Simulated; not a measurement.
## Fm-3m: 4 crystals compared

All 4 crystals share space group Fm-3m (No. 225) and the same kinds of sites, 2 atoms in the primitive cell. They are database entries and needn't be the stable phases. The set is a selection: crystals with an unstable lattice, a very soft shear in a metal or doubtful stress slopes were left out. Cells are relaxed by PAW under the functional.

Quantity: elastic moduli (Hill averages, relaxed ions; θ_D from sound speeds over directions). Level: r²SCAN, all-electron LAPW, scalar-relativistic.

| crystal | cell (conventional) | k mesh | smearing (eV) |
| --- | --- | --- | --- |
| CaS | a = 5.696 Å | 8×8×8 | none |
| ZrS | a = 5.226 Å | 14×14×14 | 0.08 |
| BaS | a = 6.425 Å | 6×6×6 | none |
| LaS | a = 5.891 Å | 14×14×14 | 0.10 |

Problem. Rank them by θ_D, lowest first.
A. LaS
B. ZrS
C. BaS
D. CaS

Solution. C (251 K), A (293 K), B (355 K), D (471 K).

All values:

```json
{"crystal": "CaS", "B (GPa)": "61.4", "G (GPa)": "43.4", "C11 (GPa)": "137", "C44 (GPa)": "36.4", "ν": "0.214", "θ_D (K)": "471"}
{"crystal": "ZrS", "B (GPa)": "140", "G (GPa)": "52.7", "C11 (GPa)": "323", "C44 (GPa)": "24.1", "ν": "0.332", "θ_D (K)": "355"}
{"crystal": "BaS", "B (GPa)": "44.5", "G (GPa)": "26.0", "C11 (GPa)": "98.4", "C44 (GPa)": "19.2", "ν": "0.256", "θ_D (K)": "251"}
{"crystal": "LaS", "B (GPa)": "83.8", "G (GPa)": "41.1", "C11 (GPa)": "200", "C44 (GPa)": "23.6", "ν": "0.289", "θ_D (K)": "293"}
```

Keep in mind: responses of metals move with mesh and smearing (ZrS, LaS); the softest shear constant rests on one k mesh, and a soft shear can herald a distortion on cooling (ZrS, LaS); basis error target not met (LaS).

Timing: 4 timed runs behind this (r2SCAN elastic-constant; inputs of 2 atoms) took 42 s to 9 min of wall time each, on one thread of various Arm Neoverse and Intel Xeon processors. Launch command: `dft run input.yaml --threads 1 --pin off --max-ram 2560MiB --backend cpu --events-out ev --progress --plain --runs-dir out`. The hosts were shared with other jobs. The program was a development build.
